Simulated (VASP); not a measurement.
Runs of VASP 6.6.1 on BW2. The structure is tetragonal, space group I4/mcm (No. 140). Conventional cell: a = 5.568 Å, b = 5.568 Å, c = 4.744 Å, α = 90.00°, β = 90.00°, γ = 90.00°. W (site symmetry m2m) has 4 B at 2.38 Å and 3 W at 2.66 to 2.69 Å as nearest neighbours. Around B (site symmetry 422) lie 2 B at 2.37 Å and 8 W at 2.38 Å. 

```csv
level,potentials or basis,pressure (GPa),largest force (eV/Å)
RPBE,"VASP PAW PBE potentials, release 64 (W_sv, B)",9.3,0.16
revPBE,"VASP PAW PBE potentials, release 64 (W_sv, B)",(a),0.16
BLYP,"VASP PAW PBE potentials, release 64 (W_sv, B)",17.3,0.09
LDA,"VASP PAW LDA potentials, release 64 (W_sv, B)",(b),0.12
PBEsol,"VASP PAW PBE potentials, release 64 (W_sv, B)",-2.7,0.16
```

Alike in all rows: task band structure; no spin polarisation; cell as given; k mesh 5 × 5 × 5; cutoff (eV) 520; smearing fermi-dirac 0.05 eV.

Q: Estimate the missing entries.

A: (a) 8.3; (b) -7.4.

Caveats: the PAW data sets were made with another functional, which shifts forces and pressure a little (some runs).

Runs at the PBE level aren't shown here.

Timing: 5 timed runs behind this (inputs of 6 atoms) needed 3.5 to 6.2 min of wall time each (median 3.5 min), on one MPI rank of Intel Xeon Platinum 8488C (Sapphire Rapids). For example: LDA band structure, 3.5 min; revPBE band structure, 6.2 min. This isn't a like-for-like benchmark. The hosts were shared, so the times are rough.
